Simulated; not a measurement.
A plane-wave DFT run (scalar-relativistic PAW potentials unless the input names others): input and command.

```yaml
crystal:
  lattice:
    - [-1.43493012, 1.43493012, 2.41184487]
    - [1.43493012, -1.43493012, 2.41184487]
    - [1.43493012, 1.43493012, -2.41184487]
  atoms:
    - { symbol: Ga, position: [0.0, 0.0, 0.0] }
basis:
  ecutwfc: 420
kpoints:
  mp_grid: { grid: [20, 20, 20] }
hamiltonian:
  xc: pbe
scf:
  occupations: { method: gaussian, width: 0.1 }
  max_iter: 2.5
output:
  forces: true
  eigenvalues: true
  stress: true
```

```bash
dft run input.yaml --threads 1 --pin off --max-ram 1331MiB --backend cpu --events-out ev --progress --plain --runs-dir out
```

Q: Will this input run?

A: The program refuses it, because of a value of the wrong type (scf.max_iter: not typed → 2.5). Without that key it is accepted.

Abridged log:
```
Error: YAML parse error: error: line 16 column 13: invalid u64
  --> <input>:16:13
   |
14 | scf:
15 |   occupations: { method: gaussian, width: 0.1 }
16 |   max_iter: 2.5
   |             ^ invalid u64
17 | output:
18 |   forces: true
   |
```